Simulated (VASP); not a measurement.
Something may be wrong with this VASP 6.6.1 calculation of VAu4.

Contents of INCAR:

```
SYSTEM = VAu4
  PREC = Accurate
  ENCUT = 520
  EDIFF = 1E-7
  ISMEAR = -1
  SIGMA = 0.05
  LREAL = .False.
  LASPH = .True.
  NELM = 71
  ALGO = Fast
  ISIF = 2
  LWAVE = .False.
  LCHARG = .False.
  ISPIN = 2
  MAGMOM = 0 0 0 0 2
  LORBIT = 11
  LMAXMIX = 4
  GGA = PE
  IBRION = 2
  NSW = 2
  EDIFFG = -0.01
```

KPOINTS

```
Automatic mesh
0
Gamma
  6 6 6
  0 0 0
```

The input POSCAR:

```
VAu4
1.0
   -3.1157041677      3.1157041677      2.0150280200
    3.1157041677     -3.1157041677      2.0150280200
    3.1157041677      3.1157041677     -2.0150280200
Au V
4 1
Direct
    0.2047435500      0.6034164200      0.8081599700
    0.7952564500      0.3965835800      0.1918400300
    0.6034164200      0.7952564500      0.3986728700
    0.3965835800      0.2047435500      0.6013271300
    0.0000000000      0.0000000000      0.0000000000
```

Potentials or basis: VASP PAW PBE potentials, release 64 (Au, V_sv).

Launch:

```bash
$ cat potpaw_PBE.64/Au/POTCAR potpaw_PBE.64/V_sv/POTCAR > POTCAR
$ mpirun -np 1 vasp_std > vasp.out
```

OUTCAR:

```text
SYSTEM = VAu4
   PREC = Accurate
   ENCUT = 520
   EDIFF = 1E-7
   ISMEAR = -1
   LREAL = .False.
   LASPH = .True.
   NELM = 71
   ISIF = 2
   ISPIN = 2
   LORBIT = 11
   GGA = PE
   IBRION = 2
   NSW = 2
   EDIFFG = -0.01

 ion  position               nearest neighbor table
   1  0.205  0.603  0.808-   4 2.76   3 2.76   2 2.78   2 2.78   5 2.78   5 2.80   5 2.80   3 2.85
                             4 2.85   3 2.85   4 2.85   2 2.86
   2  0.795  0.397  0.192-   3 2.76   4 2.76   1 2.78   1 2.78   5 2.78   5 2.80   5 2.80   4 2.85
                             3 2.85   4 2.85   3 2.85   1 2.86
   3  0.603  0.795  0.399-   2 2.76   1 2.76   4 2.78   4 2.78   5 2.78   5 2.80   5 2.80   1 2.85
                             2 2.85   1 2.85   2 2.85   4 2.86
[... 2122 lines left out ...]
     -0.64742      1.84247      2.01503        -0.039805      0.013216      0.000000
      1.84247      0.64742      2.01503         0.013216      0.039805      0.000000
      1.27324      2.46828      0.00000        -0.013216     -0.039805      0.000000
     -3.11570      3.11570      2.01503        -0.000000     -0.000000      0.000000
 -----------------------------------------------------------------------------------
    total drift:                               -0.000000     -0.000000      0.000000

  FREE ENERGIE OF THE ION-ELECTRON SYSTEM (eV)
  ---------------------------------------------------
  free  energy   TOTEN  =       -21.5440808087 eV

  energy  without entropy=      -21.5166484503  energy(sigma->0) =      -21.53036463

 total charge

# of ion       s       p       d       tot
------------------------------------------
    1        0.623   0.469   8.707   9.800
    2        0.623   0.469   8.707   9.800
    3        0.623   0.469   8.707   9.800
    4        0.623   0.469   8.707   9.800
    5        2.216   6.153   2.995  11.364
--------------------------------------------------
tot          4.710   8.030  37.825  50.564

 magnetization (x)

# of ion       s       p       d       tot
------------------------------------------
    1       -0.010  -0.009   0.012  -0.007
    2       -0.010  -0.009   0.012  -0.007
    3       -0.010  -0.009   0.012  -0.007
    4       -0.010  -0.009   0.012  -0.007
    5        0.012   0.009   1.520   1.541
--------------------------------------------------
tot         -0.029  -0.028   1.569   1.512
```

On the terminal:

```text
POSCAR found type information on POSCAR AuV
 POSCAR found :  2 types and       5 ions
 scaLAPACK will be used
 LDA part: xc-table for (Slater+PW92), standard interpolation
 POSCAR, INCAR and KPOINTS ok, starting setup
 FFT: planning ... GRIDC
 FFT: planning ... GRID_SOFT
 FFT: planning ... GRID
 WAVECAR not read
 entering main loop
 curvature:   0.00 expect dE= 0.000E+00 dE for cont linesearch  0.000E+00
 trial: gam= 0.00000 g(F)=  0.131E-02 g(S)=  0.000E+00 ort = 0.000E+00 (trialstep = 0.100E+01)
 search vector abs. value=  0.131E-02
 bond charge predicted
 trial-energy change:   -0.000956  1 .order   -0.000960   -0.001306   -0.000614
 step:   1.9560(harm=  1.8884)  dis= 0.00586  next Energy=   -21.544371 (dE=-0.125E-02)
```

**Question.** Diagnose the run.

**Answer.** The calculation stopped without meeting its thresholds. The input holds a flaw that was put in on purpose: too few ionic steps (NSW = 2).

The PBE relaxation behind this (5 atoms in its input) lasted 2.7 min of wall time on one MPI rank of Intel Xeon 6975P-C (Granite Rapids). The host was shared, so the time is rough.
